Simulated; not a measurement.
TiNi: the effect of functional

TiNi:

```xyz
2
Lattice="2.6800 0.0000 0.0000 0.0000 2.6800 0.0000 0.0000 0.0000 3.5083" Properties=species:S:1:pos:R:3 pbc="T T T"
Ni    0.0000    0.0000    0.0000
Ti    1.3400    1.3400    1.7541
```

The cell comes from a database or a generator and needn't be the stable form of this composition.

The cell isn't the ideal one: volume scaled by 0.94.

Alike in all runs:

* Program: an electronic-structure code
* Task: single point
* Potentials or basis: all-electron LAPW, scalar-relativistic
* Basis error allowed: 0.001 eV/atom
* k mesh: 10 × 10 × 8
* Occupations: fermi-dirac, width 0.05 eV
* Spin: collinear spin, ferromagnetic start
* Starting moments: [1.0, 1.0] μB

```tsv
functional	cutoff	pressure (GPa)	moment (μB)
LDA	281 eV (chosen from the basis error)	-2.2	0.00
PBEsol	281 eV (chosen from the basis error)	?	?
r2SCAN	282 eV (chosen from the basis error)	8.1	0.44
```

Question: What does the run with functional PBEsol give?

Answer: Pressure 4.1 GPa; moment 0.00 μB.

Caveats: the starting moments weren't kept (some runs).

Runs at the PBE level aren't shown here.

Wall time of the runs with 2 atoms in the input: LDA single point, 24 s; PBEsol single point, 28 s; r2SCAN single point, 40 s. They ran on 2 threads of Arm Neoverse V2. The times give a sense of scale, and aren't a controlled comparison. The hosts were shared, so the times are rough. The program was a development build.
